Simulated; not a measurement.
Debugging a single point of MgO, space group Pm-3n (Python API).

`mgo_scf.py`:
```python
from pathlib import Path

import dft
import numpy as np


def main() -> None:
    structure = (
        dft.Lattice.cubic(5.640578)
        .space_group(223)
        .atom("Mg", (0.25, 0.0, 0.5))
        .atom("O", (0.25, 0.5, 0.0))
    )

    calc = (
        structure.calculation()
        .basis(550)
        .occupations("fixed")
        .functional(dft.Functional.PBESOL, dispersion="d3bjatm")
        .stress()
        .density()
        .potential()
        .electron_localization_function()
        .output_files(volumetric_format="npy")
        .cutoff_correction(756)
    )
    def show(event):
        row = event["data"]
        if event["event"] == "scf_iter" and row.get("harris_foulkes_ev") is not None:
            print(f"  iteration {row['iter']:3d}  Harris-Foulkes {row['harris_foulkes_ev']:.5f} eV  residual {row['dr2_ev']:.2e}")


    out = calc.session().plan().execute(on_event=show)
    r = out.report

    energy = r["free_energy_ev"]
    print("MgO: {:.6f} eV = {:.6f} Ry = {:.6f} Ha".format(energy, energy / 13.605693, energy / 27.211386))
    print("Fermi level {:.4f} eV, {} k-points, {} symmetry operations".format(r["fermi_energy_ev"], r["n_kpoints"], r["n_symmetry_ops"]))

    print("pressure by term (GPa)")
    for term, tensor in r["stress_terms_gpa"].items():
        if np.any(tensor):
            print(f"  {term:28s} {np.trace(np.array(tensor)) / 3:12.3f}")
    print(f"  {'total':28s} {np.trace(np.array(r['stress_gpa'])) / 3:12.3f}")

    rho = out.density()
    total = sum(ch.density_e_per_ang3 for ch in rho.channels[:2]) if len(rho.channels) < 3 else rho.channels[0].density_e_per_ang3
    print("grid", rho.dims, "electrons", round(float(total.mean() * rho.cell_volume_ang3), 4))
    profile = total.mean(axis=(1, 2))
    print("planar average along grid axis 0 (e/A^3):")
    print(np.array2string(profile[:: max(len(profile) // 16, 1)], precision=4))

    terms = r["components"]
    print({name: round(terms[name], 3) for name in ("e_kinetic", "e_hartree", "e_xc", "e_local", "e_nonlocal", "e_ewald", "e_paw") if name in terms})

    folder = Path(out.write_results("fields"))
    print("densities in e/A^3, potentials in eV, ELF without unit")
    for name in sorted(p.name for p in folder.glob("*.npy")):
        field = np.load(folder / name)
        print(f"{name:16s} {str(field.shape):16s} min {field.min():10.4f}  mean {field.mean():10.4f}  max {field.max():10.4f}")

    estimate = r.get("cutoff_correction")
    if estimate:
        print("towards {} eV the energy would change by {:.2f} meV/atom".format(estimate["reference_ecutwfc_ev"], 1000 * estimate["energy_ev"] / len(out.lattice.sites)))


if __name__ == "__main__":
    main()
```

Output of `python mgo_scf.py`:
```text
Traceback (most recent call last):
  File "mgo_scf.py", line 68, in <module>
    main()
    ~~~~^^
  File "mgo_scf.py", line 33, in main
    out = calc.session().plan().execute(on_event=show)
          ~~~~~~~~~~~~^^
  ...
dft.errors.InputError: no k-points: add .kpoints(mesh), or .kpoints with spacing=, density= or length=, or points= for k-points listed one by one  [kpoints.mp_grid]
```
(Library frames cut from the traceback.)

Find the fault and give the corrected script.

The fault: the k-points aren't stated. Mended:

```diff
--- before
+++ after
@@ -16,2 +16,3 @@
         structure.calculation()
+        .kpoints(4, 4, 4)
         .basis(550)
```

With that change:

```console
$ python mgo_scf.py
  iteration   1  Harris-Foulkes -14854.64727 eV  residual 1.85e-01
  iteration   2  Harris-Foulkes -14854.60117 eV  residual 7.25e-03
  iteration   3  Harris-Foulkes -14854.59974 eV  residual 1.35e-03
  iteration   4  Harris-Foulkes -14854.60028 eV  residual 1.25e-04
  iteration   5  Harris-Foulkes -14854.60049 eV  residual 1.09e-05
  iteration   6  Harris-Foulkes -14854.60047 eV  residual 5.96e-07
  iteration   7  Harris-Foulkes -14854.60047 eV  residual 1.08e-08
MgO: -14854.600471 eV = -1091.793007 Ry = -545.896503 Ha
Fermi level 2.7972 eV, 10 k-points, 48 symmetry operations
pressure by term (GPa)
  kinetic                           901.631
  hartree                          1466.299
  ewald                           -1683.867
  local_pseudopotential           -1015.594
  nonlocal_pseudopotential         -152.912
  augmentation                      652.896
  nlcc                               -9.728
  xc                               -161.185
  dispersion                         -1.546
  augmentation_tail                  -0.003
  scf_correction                      0.001
  pulay_correction                    0.009
  total                              -3.999
grid (45, 45, 45) electrons 96.0
planar average along grid axis 0 (e/A^3):
[1.2791 0.8832 0.3444 0.1899 0.2927 0.5746 0.6265 0.3568 0.1927 0.2734
 0.7227 1.2494 1.0369 0.4441 0.2009 0.2431 0.5062 0.6545 0.4305 0.2099
 0.2273 0.5722 1.1647]
{'e_kinetic': 1514.889, 'e_hartree': 4927.245, 'e_xc': -615.769, 'e_local': -13287.955, 'e_nonlocal': 864.771, 'e_ewald': -5658.346, 'e_paw': -2598.263}
densities in e/A^3, potentials in eV, ELF without unit
elf.npy          (45, 45, 45)     min     0.0016  mean     0.2450  max     0.8413
rho.npy          (45, 45, 45)     min     0.0027  mean     0.5349  max    30.3179
v_es.npy         (45, 45, 45)     min   -93.8661  mean     1.8231  max     8.6254
v_tot.npy        (45, 45, 45)     min  -112.4325  mean    -6.5428  max     5.9550
towards 756.0 eV the energy would change by -0.26 meV/atom
```

Reading the output:
- Total energies depend on the potentials; only differences at equal settings carry meaning.
- The energy terms are those on the plane-wave grid, with the one-centre PAW part apart; the terms shown are only some of the summands, so they needn't add up to F.
- With fixed filling the reported Fermi level is the top filled level among the k-points of the SCF.
- An absolute Fermi energy rests on an arbitrary zero of the periodic potential and has no direct meaning.
- Pressure is positive in compression.
- The fields are valence quantities on the plane-wave grid; their values near the nuclei depend on the potentials.
- The structure comes from a database of computed cells and needn't be a stable or known phase.
- Wall time of the script: 13 s on 1 thread of Arm Neoverse V1, with other jobs on the host, peak memory 0.51 GiB.
